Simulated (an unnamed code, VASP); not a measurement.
# One calculation of GaP, two programs

```xyz
4
Lattice="3.8417 0.0000 0.0000 -1.9209 3.3270 0.0000 0.0000 0.0000 6.3329" Properties=species:S:1:pos:R:3 pbc="T T T"
Ga    0.0000    2.2180    0.0003
Ga    1.9209    1.1090    3.1668
P     0.0000    2.2180    2.3682
P     1.9209    1.1090    5.5346
```

Measurements of this composition are mostly on another form, of space group No. 216.

Alike in both runs: task relaxation of cell and atoms; functional PBE; dispersion D4; k mesh 8 × 8 × 4; occupations fermi-dirac, width 0.05 eV; no spin polarisation.

|  | VASP | unnamed code |
| --- | --- | --- |
| version | VASP 6.6.1 | unnamed code |
| potentials or method | VASP PAW PBE potentials, release 64 (Ga_d, P) | unnamed-code PAW |
| plane-wave cutoff (eV) | 600 | 420 |
| valence electrons in the cell | 36 | 36 |

VASP gave:

```
gap on the k mesh at the Fermi level, each at its own relaxed structure (eV) : 1.40
relaxed volume (Å³/atom)                                                     : 20.04
relaxed cell length with the largest relative difference (Å)                 : 6.314
```

Problem. Which values does the unnamed code return?

Solution. gap on the k mesh at the Fermi level, each at its own relaxed structure (eV): 1.40; relaxed volume (Å³/atom): 20.05; relaxed cell length with the largest relative difference (Å): 6.315.

Caveats: the plane-wave basis is chosen anew once the cell has moved, so the energies of steps on either side of that aren't comparable (unnamed code). A k mesh can miss the band edges. PBE gaps usually lie below the measured ones, often by a third to a half.

Cost of the runs:

- unnamed code: 14 s of wall time on 2 threads of an Intel Xeon at 2.7 GHz, started by `dft run input.yaml --threads 2 --pin off --max-ram 5632MiB --backend cpu --events-out ev --progress --plain --runs-dir out`.

Each run was timed once on a host shared with other jobs, which can slow it. The unnamed code's time covers its whole relaxation, of 4 steps. The unnamed code was a development build. These times show the scale of the cost.
